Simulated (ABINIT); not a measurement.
# CdO (P6_3mc) in ABINIT: reference runs, part 2 of 2

ABINIT 10.8.3 (patched build). The steps go on from the part before.

## (3) Single point, PBE

Contents of run.py:

```python
import json, os
import numpy as np
from ase.units import GPa
from ase.calculators.abinit import Abinit, AbinitProfile
from ase import Atoms

atoms = Atoms(['Cd', 'Cd', 'O', 'O'],
              cell=[[3.6438946123, 0.0, 0.0], [-1.8219473062, 3.155705303, 0.0], [0.0, 0.0, 5.72849411]],
              scaled_positions=[[0.3333333333, 0.6666666667, 0.99866152], [0.6666666667, 0.3333333333, 0.49866152], [0.3333333333, 0.6666666667, 0.38623848], [0.6666666667, 0.3333333333, 0.88623848]],
              pbc=True)

profile = AbinitProfile(command='mpirun --bind-to none -np 4 abinit', pp_paths=[os.path.abspath('pseudos')])
params = dict(
    pps='pawxml', xc='PBE',
    ecut=625.8619,
    pawecutdg=1224.5124,
    pawxcdev=0,
    kptopt=1,
    ngkpt=[8, 8, 5],
    nshiftk=1,
    shiftk=[0.0, 0.0, 0.0],
    ixc=11,
    nband=22,
    occopt=3,
    tsmear=0.05,
    nstep=100,
    tolvrs=1e-09,
    prtwf=0,
    prtden=0,
)

atoms.calc = Abinit(profile=profile, directory='run', **params)
energy = atoms.get_potential_energy()
forces = atoms.get_forces()
stress = atoms.get_stress()
print(f'energy {energy:.6f} eV')
print('forces (eV/A)')
print(np.round(forces, 5))
print('stress (GPa, Voigt, tension positive)', np.round(stress / GPa, 4))
json.dump(dict(energy=energy, forces=forces.tolist(), stress=stress.tolist(), cell=atoms.cell.tolist(), frac=atoms.get_scaled_positions(wrap=False).tolist()), open('results.json', 'w'))
```

Potentials or basis: JTH PAW PBE v2.0.

Started as:

```sh
python run.py
```

The log of the run:

```text
energy -3466.635914 eV
forces (eV/A)
[[-0.       0.      -0.01121]
 [-0.      -0.      -0.01121]
 [-0.       0.       0.01121]
 [ 0.      -0.       0.01121]]
stress (GPa, Voigt, tension positive) [-2.3705 -2.3705 -2.3425  0.      0.      0.    ]
```

abinit.in:

```text
ecut 625.8619 eV
ixc 11
kptopt 1
natom 4
nband 22
ngkpt
8 8 5
nshiftk 1
nsppol 1
nstep 100
occopt 3
pawecutdg 1224.5124 eV
pawxcdev 0
prtden 0
prtwf 0
shiftk
0.0 0.0 0.0
tolvrs 1e-09
tsmear 0.05 eV
#Definition of the unit cell
acell
1.00000000000000 1.00000000000000 1.00000000000000 Angstrom
rprim
3.64389461230000 0.00000000000000 0.00000000000000
-1.82194730620000 3.15570530300000 0.00000000000000
0.00000000000000 0.00000000000000 5.72849411000000
chkprim 0 # Allow non-primitive cells
#Definition of the atom types
ntypat 2
znucl 8 48
#Enumerate different atomic species
typat
 2 2 1 1
pseudos "./pseudos/O.GGA_PBE-JTH.xml,
./pseudos/Cd.GGA_PBE-JTH.xml"
#Definition of the atoms
xcart
-0.00000000040729 3.97561250454627 10.81079555392810
3.44298142464267 1.98780625197497 5.39815306324312
-0.00000000040729 3.97561250454627 4.18114161677116
3.44298142464267 1.98780625197497 9.59378410745614
chkexit 1 # abinit.exit file in the running directory terminates after the current SCF
```

abinit.abo:

```text
.Version 10.8.3 of ABINIT
 Symmetries : space group P6_3 m c (#186); Bravais hP (primitive hexag.)
================================================================================
 Values of the parameters that define the memory need of the present run
     intxc =       0    ionmov =       0      iscf =      17    lmnmax =      18
     lnmax =       6     mgfft =      48  mpssoang =       3    mqgrid =    3269
     natom =       4  nloc_mem =       2    nspden =       1   nspinor =       1
    nsppol =       1      nsym =      12    n1xccc =       1    ntypat =       2
    occopt =       3   xclevel =       2
       mpw =        2370          nfft =       43200          nkpt =          30
Pmy_natom=         1
 PAW method is used; the additional fine FFT grid is defined by:
   mgfftf=        72    nfftf =    145800
================================================================================
================================================================================

--------------------------------------------------------------------------------
------------- Echo of variables that govern the present computation ------------
--------------------------------------------------------------------------------
 -outvars: echo values of preprocessed input variables --------
            acell      1.8897261259E+00  1.8897261259E+00  1.8897261259E+00 Bohr
              amu      1.59994000E+01  1.12411000E+02
          chkexit           1
          chkprim           0
             ecut      2.30000006E+01 Hartree
              ixc          11
[... 254 lines left out ...]
Total energy (eV)   : -3.08573678462878E+05
Total energy DC (eV): -3.08573678578389E+05
...

 Cartesian components of stress tensor (hartree/bohr^3)
  sigma(1 1)= -8.05708826E-05  sigma(3 2)=  0.00000000E+00
  sigma(2 2)= -8.05708829E-05  sigma(3 1)=  0.00000000E+00
  sigma(3 3)= -7.96191309E-05  sigma(2 1)=  1.74377762E-13

-Cartesian components of stress tensor (GPa)         [Pressure=  2.3611E+00 GPa]
- sigma(1 1)= -2.37047721E+00  sigma(3 2)=  0.00000000E+00
- sigma(2 2)= -2.37047722E+00  sigma(3 1)=  0.00000000E+00
- sigma(3 3)= -2.34247570E+00  sigma(2 1)=  5.13037090E-09

== END DATASET(S) ==============================================================
================================================================================

 -outvars: echo values of variables after computation  --------
            acell      1.8897261259E+00  1.8897261259E+00  1.8897261259E+00 Bohr
           etotal     -1.2739652433E+02
            fcart     -3.4215470254E-29  3.8097599711E-28 -2.1791995484E-04
                      -1.4663772966E-29 -3.5275555288E-28 -2.1791995484E-04
                      -3.4215470254E-29  1.9754310961E-29  2.1791995484E-04
                       8.3094713474E-29 -4.7974755190E-29  2.1791995484E-04
            rprim      3.6438946123E+00  0.0000000000E+00  0.0000000000E+00
                      -1.8219473062E+00  3.1557053030E+00  0.0000000000E+00
                       0.0000000000E+00  0.0000000000E+00  5.7284941100E+00
           strten     -8.0570882650E-05 -8.0570882893E-05 -7.9619130892E-05
                       0.0000000000E+00  0.0000000000E+00  1.7437776245E-13
           xangst     -6.7489510832E-11  2.1038035353E+00  5.7208266351E+00
                       1.8219473061E+00  1.0519017676E+00  2.8565795801E+00
                      -6.7489510832E-11  2.1038035353E+00  2.2125648577E+00
                       1.8219473061E+00  1.0519017676E+00  5.0768119127E+00
             xred      3.3333333331E-01  6.6666666665E-01  9.9866151998E-01
                       6.6666666665E-01  3.3333333331E-01  4.9866151998E-01
                       3.3333333331E-01  6.6666666665E-01  3.8623847999E-01
                       6.6666666665E-01  3.3333333331E-01  8.8623847999E-01
 Calculation completed.
```

Wall time 24 s (4 threads of Arm Neoverse V2, shared host); peak memory 0.48 GiB.

What came out:

- Free energy: -3466.6360 eV
- Pressure: 2.4 GPa
- Largest force: 0.011 eV/Å
- Band gap on the k mesh: none (metal or under the smearing width)
- Valence electrons inside the program's atomic spheres: Cd 10.46; O 4.48

Forces in eV/Å, atoms in the order of the input:
```
Cd   0.000  0.000 -0.011
Cd   0.000  0.000 -0.011
O    0.000  0.000  0.011
O    0.000  0.000  0.011
```
